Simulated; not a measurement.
# CaO with potassium replacing Ca — gradients around a point defect

Defect: potassium replacing Ca, cell charge -1, 54 atoms; a supercell of CaO (rock salt type, Fm-3m) built from a structure deposited in the COD, with all atoms left at the host's positions.

Space group Fm-3m (No. 225); a = 14.4390 Å.

| site | Wyckoff | site symmetry | x | y | z |
| --- | --- | --- | --- | --- | --- |
| K | 4a | m-3m | 0.0000 | 0.0000 | 0.0000 |
| Ca2 | 48h | m.m2 | 0.1667 | 0.1667 | 0.0000 |
| Ca5 | 32f | .3m | 0.3333 | 0.1667 | 0.1667 |
| Ca15 | 24e | 4m.m | 0.5000 | 0.5000 | 0.3333 |
| O28 | 32f | .3m | 0.1667 | 0.1667 | 0.1667 |
| O30 | 24e | 4m.m | 0.5000 | 0.5000 | 0.1667 |
| O32 | 48i | m.m2 | 0.5000 | 0.3333 | 0.3333 |
| O41 | 4b | m-3m | 0.5000 | 0.5000 | 0.5000 |

One atom of each set is listed; the run and its k-mesh use a cell of 54 atoms with edges of 10.21, 10.21, 10.21 Å.

The numbers come from a DFT calculation (PBE, plane waves and PAW, scalar-relativistic, 420 eV cutoff, Γ-centred 2×2×2 k-points, Fermi–Dirac smearing 0.01 eV, cell charge -1).

C_Q = eQV_zz/h, which is 24.18 MHz for Q = 1 b and V_zz = 10²¹ V/m²; η = (V_xx − V_yy)/V_zz.

Moments used: Q(39K) = 60.30 mb; Q(17O) = -25.58 mb; Q(43Ca) = -40.80 mb.

Q: List the sites by distance from the defect with their parameters.

A: The run is not spin-polarised.

```json
{"site": "K", "atoms alike": "1", "distance (Å)": "0.00", "V_zz (10²¹ V/m²)": "0.00", "η": "–", "C_Q (MHz)": "0"}
{"site": "O30", "atoms alike": "6", "distance (Å)": "2.41", "V_zz (10²¹ V/m²)": "-1.91", "η": "0.00", "C_Q (MHz)": "1.18"}
{"site": "Ca2", "atoms alike": "12", "distance (Å)": "3.40", "V_zz (10²¹ V/m²)": "0.42", "η": "0.29", "C_Q (MHz)": "-0.410"}
{"site": "O28", "atoms alike": "8", "distance (Å)": "4.17", "V_zz (10²¹ V/m²)": "-0.19", "η": "0.00", "C_Q (MHz)": "0.118"}
{"site": "Ca15", "atoms alike": "6", "distance (Å)": "4.81", "V_zz (10²¹ V/m²)": "-0.68", "η": "0.00", "C_Q (MHz)": "0.667"}
{"site": "O32", "atoms alike": "12", "distance (Å)": "5.38", "V_zz (10²¹ V/m²)": "-0.29", "η": "0.38", "C_Q (MHz)": "0.178"}
{"site": "Ca5", "atoms alike": "8", "distance (Å)": "5.89", "V_zz (10²¹ V/m²)": "-0.012", "η": "0.00", "C_Q (MHz)": "0.012"}
{"site": "O41", "atoms alike": "1", "distance (Å)": "7.22", "V_zz (10²¹ V/m²)": "0.00", "η": "–", "C_Q (MHz)": "0"}
```

In the pure host every site is cubic and has no gradient, so all of these come from the defect and its images; values under about 0.05 can also be numerical noise.

The impurity has 6 O at 2.41 Å.

The defect repeats with the cell of 54 atoms, so it feels its images. O32, Ca5 and O41 lie about as near to a second image as to the first, so V_zz and η there (zeros too) aren't those beside a lone defect. A uniform background compensates the cell's charge. The neighbours have not yet relaxed around the defect (largest force 1.9 eV/Å), and relaxing can change the values around it severalfold.

The run behind this (54 atoms in its input) took 88 s on one thread of Arm Neoverse V1, with a peak memory of 1.4 GiB. Launch command: `dft run input.yaml --threads 1 --pin off --max-ram 3072MiB --backend cpu --events-out ev --progress --plain --runs-dir out`. The machine was shared with other jobs. The program was a development build.
